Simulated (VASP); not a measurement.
**In4P3: single point with PBEsol**

In4P3, a slab with vacuum:

```xyz
7
Lattice="4.1565 0.0000 0.0000 0.0000 4.1565 0.0000 0.0000 0.0000 23.8173" Properties=species:S:1:pos:R:3 pbc="T T T"
In    2.0783    2.0783    7.3725
In    0.0000    0.0000   10.4376
In    2.0783    2.0783   13.3796
In    0.0000    0.0000   16.4448
P     2.0783    0.0000    8.9654
P     0.0000    2.0783   11.9086
P     2.0783    0.0000   14.8519
```

The cell isn't the ideal one: (1 0 0) slab, atoms relaxed.

| Item | Value |
| --- | --- |
| Program | VASP 6.6.1 |
| Task | single point |
| Functional | PBEsol |
| Potentials or basis | VASP PAW PBE potentials, release 64 (In_d, P) |
| Cutoff | 520 eV |
| k mesh | 8 × 8 × 1 |
| Occupations | gaussian, width 0.05 eV |
| Spin | no spin polarisation |

```
Largest force          : 0.020 eV/Å
Band gap on the k mesh : none (metal or under the smearing width)
```

Forces in eV/Å, atoms in the order of the input:
```
In   0.000  0.000 -0.018
In   0.000  0.000 -0.005
In   0.000  0.000  0.005
In   0.000  0.000  0.018
P    0.000  0.000  0.020
P    0.000  0.000  0.000
P    0.000  0.000 -0.020
```

Levels at points of the mesh, in eV from the Fermi level:
| k point | band 31 | band 32 | band 33 | band 34 | band 35 | band 36 | band 37 | band 38 |
| --- | --- | --- | --- | --- | --- | --- | --- | --- |
| (0.00, 0.00, 0.00) | -1.24 | -0.60 | -0.60 | 0.25 | 1.55 | 2.03 | 2.04 | 2.32 |
| (0.50, 0.00, 0.00) | -1.15 | -0.85 | -0.65 | -0.08 | 0.46 | 1.83 | 2.47 | 3.13 |
| (0.50, 0.50, 0.00) | -2.82 | -2.51 | -0.03 | -0.03 | 0.25 | 0.56 | 2.12 | 2.71 |

It took 3.9 min on 1 thread of AMD EPYC 9R45 96-Core Processor (Zen 5), on a shared host, peak memory 0.5 GiB.

Caveat: the PAW data sets were made with another functional, which shifts forces and pressure a little.
